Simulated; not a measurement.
Straining Ta₂C

All numbers below come from DFT PBE, scalar-relativistic, plane waves, PAW. Settings: 420 eV cutoff, 15×15×8 k-mesh, Gaussian smearing of 0.10 eV, no spin polarisation.

Starting point, cell and atoms relaxed:

```xyz
3
Lattice="3.1216 0.0000 0.0000 -1.5608 2.7034 0.0000 0.0000 0.0000 4.9616" Properties=species:S:1:pos:R:3 pbc="T T T"
Ta    0.0000    1.8023    1.2547
Ta    1.5608    0.9011    3.7069
C     0.0000    0.0000    0.0000
```

Deformation: biaxial strain in the a-b plane, with the length and tilt of c and the atoms relaxed, all within the symmetry that the strain leaves. Energies are extrapolated to zero smearing.

Spin–orbit coupling is left out, which can shift energies with elements as heavy as these.

```csv
strain (%),ΔE (meV/atom),a (Å),b (Å),c (Å)
-3.0,46.5,3.028,3.028,5.050
-2.0,20.2,3.059,3.059,5.020
-1.0,4.9,3.090,3.090,4.990
+0.0,0.0,3.122,3.122,4.962
+1.0,4.8,3.153,3.153,4.935
+2.0,18.4,3.184,3.184,4.908
+3.0,40.0,3.215,3.215,4.882
```

Problem. What stiffness (1/V) d²E/dε² at zero strain does a cubic fit over all points give?

Solution. A cubic fit gives (1/V) d²E/dε² = 1103 GPa at zero strain (twice the biaxial modulus).

Problem. How does the free axis c answer a small strain?

Solution. Between the innermost points its strain is -0.56 times the applied one.

Wall-clock times with 3 atoms in the input, where recorded: PBE single point, 5.8 s; PBE cell relaxation (6 runs), 30 to 34 s each. They ran on one thread (processor not recorded). Each time covers all that its run computed. The program was a development build.
